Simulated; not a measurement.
K2Se:

```
CELL_PARAMETERS angstrom
0.00000 3.83800 3.83800
3.83800 0.00000 3.83800
3.83800 3.83800 0.00000
ATOMIC_POSITIONS crystal
Se 0.00000 0.00000 0.00000
K 0.75000 0.75000 0.75000
K 0.25000 0.25000 0.25000
```

Base run:

```yaml
Program: an electronic-structure code
Functional: PBEsol
Potentials_or_basis: built-in PAW
Cutoff: "420 eV (not typed: the program's choice for these potentials)"
k_mesh: 6 × 6 × 6
Occupations: fermi-dirac, width 0.05 eV
Spin: no spin polarisation
```

Its results: band gap on the k mesh 2.06 eV, indirect (least direct gap 2.19 eV); pressure -0.4 GPa.

**Question.** The run is repeated on the same cell with these changes: functional from PBEsol to LDA. What comes out?

**Answer.** Band gap on the k mesh 1.90 eV, indirect (least direct gap 2.04 eV); pressure -1.5 GPa.

LDA binds more tightly than PBEsol, so the same cell stands under less pressure.

Caveats: the PAW data sets come from PBE, with cores solved anew for the run's functional, which leaves a small shift of forces and pressure.

Wall-clock times with 3 atoms in the input: PBEsol single point, 1.9 s; LDA band structure, 12 s. They ran on one thread of Intel Xeon at 2.3 GHz. The times give a sense of scale, and aren't a controlled comparison. The hosts were shared, so the times are rough. The program was a development build.
